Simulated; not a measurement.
**CuRhO2: equation of state**

The task here is to estimate one member of a computed series from the others.

Program: an electronic-structure code. Level of theory: DFT PBEsol, scalar-relativistic. These are calculated values, not measurements.

3 further runs of the same task are left out: 3 that didn't finish.

## The system as given

Symmetry: R-3m, No. 166, trigonal system. The conventional cell has a = 3.075 Å, b = 3.075 Å, c = 17.165 Å, α = 90.00°, β = 90.00°, γ = 120.00°. Cu (site symmetry -3m) is surrounded by 2 O at 1.91 Å. Rh (site symmetry -3m) is surrounded by 6 O at 2.02 Å. O (site symmetry 3m) is surrounded by 1 Cu at 1.91 Å and 3 Rh at 2.02 Å.

Coordinates:

```
CELL_PARAMETERS angstrom
1.53750 0.88768 5.72167
-1.53750 0.88768 5.72167
0.00000 -1.77535 5.72167
ATOMIC_POSITIONS crystal
Cu 0.00000 0.00000 0.00000
Rh 0.50000 0.50000 0.50000
O 0.11100 0.11100 0.11100
O 0.88900 0.88900 0.88900
```

Atoms are numbered in the order of the input: Cu1, Rh2, O3, O4.

The first run:

File input.yaml:

```yaml
crystal:
  lattice:
    - [1.5061140416, 0.8695553473, 5.6048684506]
    - [-1.5061140416, 0.8695553473, 5.6048684506]
    - [0.0, -1.7391106947, 5.6048684506]
  atoms:
    - { symbol: Cu, position: [0.0, 0.0, 0.0] }
    - { symbol: Rh, position: [0.5, 0.5, 0.5] }
    - { symbol: O, position: [0.111, 0.111, 0.111] }
    - { symbol: O, position: [0.889, 0.889, 0.889] }
kpoints:
  mp_grid: { grid: [14, 14, 14] }
  band_path:
    path:
      - [0.0, 0.0, 0.0]
      - [0.5, 0.5, 0.5]
      - [0.8172871277, 0.1827128723, 0.5]
      - [0.5, -0.1827128723, 0.1827128723]
      - [0.5, 0.0, 0.0]
      - [0.0, 0.0, 0.0]
      - [0.3413564362, -0.3413564362, 0.0]
      - [0.6586435639, 0.0, 0.3413564361]
      - [0.5, 0.0, 0.5]
    npoints: 5
scf:
  occupations: { method: fermi_dirac, width: 0.05 }
hamiltonian:
  xc: pbesol
  pseudopotentials: { kind: all_electron, lapw: { basis_error: 0.001 } }
output:
  forces: true
  stress: true
  eigenvalues: true
```

On the command line:

```
> dft run input.yaml --threads 1 --pin off --max-ram 4096MiB --backend cpu --events-out ev --progress --plain --runs-dir out
```

Steps of the session up to this table: Volume × 0.94, LAPW; Volume × 0.94, PAW; Volume × 0.98, LAPW; Volume × 0.98, PAW; Volume × 1.01, LAPW; Volume × 1.01, PAW; Volume × 1.04, LAPW; Volume × 1.04, PAW; Volume × 1.04, crystal datasets.

One table of the session follows, with a row left open; its other results are not shown here.

It belongs to the step «The equation of state». 

| method | volume (Å³/atom) | F above the lowest (meV/atom) | gap on the k mesh (eV) | largest force (eV/Å) |
| --- | --- | --- | --- | --- |
| LAPW | 11.011 | 21.3 | 0.78 | 1.841 |
| LAPW | 11.479 | 0.0 | 0.71 | 1.473 |
| LAPW | 11.831 | 1.1 | 0.67 | 1.233 |
| LAPW | 12.182 | 14.2 | 0.63 | 1.020 |
| PAW | 11.011 | ? | ? | ? |
| PAW | 11.479 | 0.0 | 0.72 | 1.474 |
| PAW | 11.831 | 1.1 | 0.67 | 1.234 |
| PAW | 12.182 | 14.2 | 0.63 | 1.022 |
| crystal datasets | 12.182 | – | 0.63 | 1.020 |

Estimate the missing values for PAW, 11.011.

As computed: F above the lowest (meV/atom): 21.2; gap on the k mesh (eV): 0.78; largest force (eV/Å): 1.842.

Limits of these values: Warnings in the runs' records: gradients without spin orbit, crystal datasets made.

Cost: 9 timed runs behind this (inputs of 4 atoms) needed 17 s to 5.4 min of wall time each (median 99 s), on one thread of Arm Neoverse V2. The hosts were shared, so the times are rough. The program was a development build.
